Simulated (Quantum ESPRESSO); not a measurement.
**BeSe: single point with PBE**

The system is BeSe.

```
Se Be
1.0
     0.00000    2.53500    2.53500
     2.53500    0.00000    2.53500
     2.53500    2.53500    0.00000
Se Be
1 1
Direct
  0.75000 0.75000 0.75000
  0.00000 0.00000 0.00000
```

```
Program             : Quantum ESPRESSO 7.5
Task                : single point
Functional          : PBE
Potentials or basis : SG15 PBE 1.2
Cutoff              : 952 eV
Density cutoff      : 3810 eV
k mesh              : 6 × 6 × 6
Occupations         : fermi-dirac, width 0.05 eV
Spin                : no spin polarisation
```

- Pressure: 5.6 GPa
- Band gap on the k mesh: 2.51 eV, indirect (least direct gap 4.68 eV)

Levels at points of the mesh, in eV from the valence-band top:
```
             k point  band 2  band 3  band 4  band 5  band 6  band 7  band 8  band 9
  (0.00, 0.00, 0.00)  -14.10    0.00    0.00    0.00    4.68    4.99    4.99    4.99
 (0.00, 0.00, -0.50)  -12.65   -6.00   -1.15   -1.15    4.48    5.97    5.97   10.13
(0.00, -0.50, -0.50)  -12.15   -5.31   -2.82   -2.82    2.51    4.17   12.08   12.08
```

Wall time 2.3 s on 4 MPI ranks on Arm Neoverse V1 (shared host), peak memory 0.24 GiB a rank.

A k mesh can miss the band edges.
